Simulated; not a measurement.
Space group Pm-3m (No. 221). a = 3.829 Å, b = 3.829 Å, c = 3.829 Å, α = 90.00°, β = 90.00°, γ = 90.00°
```
atom site symmetry x y z
  Sr    1a m-3m  0.0000  0.0000  0.0000
  Co    1b m-3m  0.5000  0.5000  0.5000
   O    3c    4/mm.m  0.5000  0.5000  0.0000
```

Equation of state of this SrCoO3 structure (not necessarily the ground state), with shape and atoms relaxed at each volume where symmetry leaves them free. It has no gap at any of these volumes. Computed with DFT PBE, scalar-relativistic, plane waves, PAW.

Cutoff 420 eV; k points 10×10×10 on the computed 5-atom cell (Γ-centred); Gaussian smearing, width 0.10 eV; collinear spin.

| V (Å³/atom) | E − E(largest V) (meV/atom) | P (GPa) |
| --- | --- | --- |
| 9.879 | 53.12 | 26.43 |
| 10.216 | 6.79 | 18.06 |
| 10.553 | -23.47 | 11.00 |
| 10.890 | -40.07 | 5.04 |
| 11.227 | -45.11 | -0.02 |
| 11.563 | -40.37 | -4.28 |
| 11.900 | -27.35 | -7.79 |
| 12.349 | 0.00 | -11.50 |

Q: Fit a third-order Birch–Murnaghan equation to E(V).

A: V0 = 11.22 Å³/atom, B0 = 153 GPa, B0' = 4.7.

The cell holds one magnetic atom, so it can only be ferromagnetic; an antiferromagnetic order may lie lower.

Symmetry holds off the tilts and polar distortions that many cubic perovskites undergo.

Cost: 8 runs of about 1.3 core-minutes in all, on Intel Xeon 6975P-C (Granite Rapids) (shared hosts).